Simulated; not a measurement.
**TaSb$_{2}$: pressure against volume**

TaSb$_{2}$, C2/m, a = 10.227 Å, b = 3.633 Å, c = 8.282 Å, β = 120.4°. The structure is a Materials Project entry; whether it is the stable form wasn't checked. The program: PBEsol, PAW, 420 eV, Γ-centred 10×10×6 mesh on 6 atoms, Gaussian smearing 0.10 eV; no spin polarisation. Shape and atoms are relaxed at each volume; pressure is positive in compression.

```tsv
V (Å³/atom)	P (GPa)
19.459	?
20.122	13.02
20.786	7.95
21.449	3.64
22.112	0.01
22.776	-3.08
23.439	-5.69
24.324	-8.53
```

Question: Take V0 = 22.112 Å³/atom, count pressures from its P0 = 0.01 GPa, fit the third-order Birch–Murnaghan form to the other rows, and predict the missing pressure.

Answer: With the Eulerian strain f = ½[(V0/V)^(2/3) − 1] and y = (P − P0)/[3f(1 + 2f)^(5/2)], the form is the line y = B0 + 1.5 B0 (B0′ − 4) f. Rows (f, y): 0.03244, 114.2; 0.02104, 113.5; 0.01025, 112.2; -0.00977, 110.8; -0.01905, 109.9; -0.03079, 108.4. Means f = 0.0006867, y = 111.50; Σ(Δf)² = 0.003004, ΣΔfΔy = 0.2696; the slope is their ratio. y = 111.4 + 89.76 f GPa, so B0 = 111.4 GPa and B0′ = 4 + 2 × (89.76)/(3 × 111.4) = 4.54. At V = 19.459, f = 0.04447, y = 115.39 and P = 19.06 GPa. The run gave 19.01 GPa, so the fit is 0.05 GPa too high, a small miss on the scale of the series.

Spin–orbit coupling is left out, which can shift energies with elements as heavy as these.

Cost: 8 runs of about 10 core-minutes in all, on AMD EPYC 9R45 (Zen 5) (shared hosts).